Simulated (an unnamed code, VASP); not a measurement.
# One calculation of MgZnO2, two programs

```xyz
4
Lattice="3.3492 0.0000 0.0000 -1.6746 2.9005 0.0000 0.0000 0.0000 5.2776" Properties=species:S:1:pos:R:3 pbc="T T T"
Zn    1.6746    0.9668    0.0168
Mg    0.0000    1.9337    2.6216
O     1.6746    0.9668    2.0548
O     0.0000    1.9337    4.6587
```

Change from the starting cell: volume scaled by 1.04.

Alike in both runs: task single point; functional PBE; k mesh 9 × 9 × 5; occupations fermi-dirac, width 0.05 eV; no spin polarisation.

|  | VASP | unnamed code |
| --- | --- | --- |
| version | VASP 6.6.1 | unnamed code |
| potentials or method | VASP PAW PBE potentials, release 64 (Zn, Mg, O) | unnamed-code PAW |
| plane-wave cutoff (eV) | 520 | 420 |
| valence electrons in the cell | 26 | 34 |

VASP gave:

```
gap on the k mesh at the Fermi level (eV)       : 1.61
least direct gap on the mesh (eV)               : 1.61
pressure (GPa)                                  : -4.8
largest component of the traceless stress (GPa) : 0.18
rms of the force components (eV/Å)              : 0.019
```

What did the unnamed code give for the same quantities?

gap on the k mesh at the Fermi level (eV): 1.63; least direct gap on the mesh (eV): 1.63; pressure (GPa): -5.0; largest component of the traceless stress (GPa): 0.17; rms of the force components (eV/Å): 0.023.

Atom by atom the forces differ by 0.023 eV/Å (rms over components). The two sets of potentials don't hold the same shells in valence.

Caveats: odd divisions of the mesh miss points on the zone boundary, where band edges often lie, so the gap on the mesh can be too wide (unnamed code); the pressure holds a Pulay correction of +0.5 GPa for the finite cutoff (unnamed code).

Run times:

|  | VASP | unnamed code |
| --- | --- | --- |
| wall time | not given | 1.4 s |
| run on | 1 core | 2 threads |
| processor | Intel Xeon Platinum 8559C (Emerald Rapids) | Intel Xeon 6975P-C (Granite Rapids) |
| launch command | `mpirun -np 1 vasp_std > vasp.out` | `dft run input.yaml --threads 2 --pin off --max-ram 5120MiB --backend cpu --events-out ev --progress --plain --runs-dir out` |

Each run was timed once on a shared host, so it is rough. A run may also have computed things that aren't shown. The unnamed code was a development build. These times show the scale of the cost.
